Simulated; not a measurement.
Calculated ¹²³Sb NMR of the central transition for MgSb₂O₆

Cell: a Materials Project structure (computed, not necessarily an observed phase).

Space group P4_2/mnm (No. 136); a = 4.6624, c = 9.2637 Å.

```csv
site,Wyckoff,site symmetry,x,y,z
Mg,2a,m.mm,0.0000,0.0000,0.0000
Sb,4e,2.mm,0.5000,0.5000,0.8323
O7,8j,..m,0.6984,0.6984,0.6719
O13,4f,m.2m,0.3099,0.3099,0.0000
```

One atom of each set is listed.

The numbers come from a DFT calculation (PBE, plane waves and PAW, scalar-relativistic, 420 eV cutoff, Γ-centred 5×5×3 k-points, Fermi–Dirac smearing 0.02 eV).

¹²³Sb has I = 7/2 and Q = -692.0 mb (Pyykkö 2018); at 23.5 T its Larmor frequency is ν₀ = 130.5 MHz (from the bare nuclear moment; shielding lowers the observed one by a per cent or two). Only the quadrupole interaction is simulated: positions count from each site's isotropic chemical shift, and shift anisotropy, dipolar and J coupling are left out.

Q: Simulate the second-order pattern (static powder, Gaussian broadening 30 kHz) of site Sb (6 O at 1.98–2.00 Å, 1 Sb at 3.11 Å; also 1 Mg at 3.08 Å).

A: The calculation gives C_Q = 70.2 MHz and η = 0.27, so ν_Q = 5.01 MHz and the centre of gravity lies at -755 ppm (-98.6 kHz).

| offset (kHz) | height |
| --- | --- |
| -446.3 | 0 |
| -423.7 | 7 |
| -401.2 | 34 |
| -378.6 | 51 |
| -356.0 | 55 |
| -333.5 | 59 |
| -310.9 | 64 |
| -288.4 | 70 |
| -265.8 | 81 |
| -243.3 | 100 |
| -220.7 | 97 |
| -198.1 | 79 |
| -175.6 | 70 |
| -153.0 | 65 |
| -130.5 | 62 |
| -107.9 | 60 |
| -85.3 | 58 |
| -62.8 | 57 |
| -40.2 | 57 |
| -17.7 | 57 |
| 4.9 | 52 |
| 27.4 | 47 |
| 50.0 | 49 |
| 72.6 | 53 |
| 95.1 | 60 |
| 117.7 | 74 |
| 140.2 | 98 |
| 162.8 | 85 |
| 185.4 | 58 |
| 207.9 | 35 |
| 230.5 | 7 |
| 253.0 | 0 |

At this cell the PBE pressure is 9 GPa, so with PBE the cell would grow if it were relaxed. The entry's cell may itself be off. The largest force is 0.4 eV/Å, so the atoms aren't at the calculated equilibrium and relaxing them would move these values. Without spin–orbit coupling (the program notes it for Sb) the gradients can shift by some per cent, and by up to a factor of two, as the program warns. With these PAW files V_zz is typically within 2 to 3 % of all-electron values, but misses above 10 % occur on Sb.

The run behind this (18 atoms in its input) took 38 s (wall time) on one thread of Arm Neoverse N1. Launch command: `dft run input.yaml --threads 1 --pin off --max-ram 2560MiB --backend cpu --events-out ev --progress --plain --runs-dir out`. The host was shared with other jobs. The program was a development build.
